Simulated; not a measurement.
**W under changes of volume**

One of the cells (16.822 Å³/atom); the others are scaled copies at fixed shape and fractional positions:

```
W
1.0
     2.80966    0.00000    0.00000
     0.00000    4.86387    0.00000
     0.00000    0.00000    4.92370
W
4
Direct
  0.79317 0.93684 0.75000
  0.20683 0.43684 0.75000
  0.20683 0.06316 0.25000
  0.79317 0.56316 0.25000
```

This isn't the form of W at room conditions, which is bcc.

* Program: an electronic-structure code
* Functional: r2SCAN
* Potentials or basis: all-electron LAPW, scalar-relativistic
* Cutoff: 276 eV (chosen from the basis error)
* Basis error allowed: 0.002 eV/atom
* k mesh: 9 × 6 × 6
* Occupations: fermi-dirac, width 0.05 eV
* Spin: no spin polarisation

| volume (Å³/atom) | energy over the lowest point (meV/atom) | pressure (GPa) | largest force (eV/Å) |
| --- | --- | --- | --- |
| 15.812 | 20.64 | 11.7 | 0.254 |
| 16.149 | 3.50 | 4.8 | 0.187 |
| 16.485 | 0.00 | -1.4 | 0.147 |
| 16.822 | ? | ? | ? |
| 17.158 | 28.85 | -11.9 | 0.189 |
| 17.494 | 58.85 | -16.4 | 0.245 |
| 17.831 | 97.81 | -20.5 | 0.309 |

**Question.** What does the run at 16.822 Å³/atom give?

**Answer.** Energy over the lowest point 8.87 meV/atom; pressure -6.9 GPa; largest force 0.150 eV/Å.

Worked out: A Birch-Murnaghan fit of order 3 (a polynomial in V^(-2/3)) to the other rows has its minimum at 16.41 Å³/atom with B0 = V·E''(V) = 293 GPa and B' = 4.2 at fixed shape and positions, which overstates the stiffness. It gives 8.92 meV/atom at 16.822 Å³/atom, against the run's 8.87, and -dE/dV = -7.0 GPa, against -6.9.

Energies are extrapolated to zero smearing.

The runs don't all hold the same shells in valence.

Time and hardware: 7 timed runs behind this (r2SCAN single point; inputs of 4 atoms) took 74 to 93 s of wall time each (median 92 s), on 2 threads of Arm Neoverse V2. Launch command: `dft run input.yaml --threads 2 --pin off --max-ram 8192MiB --backend cpu --events-out ev --progress --plain --runs-dir out`. The hosts were shared, so the times are rough. The program was a development build.
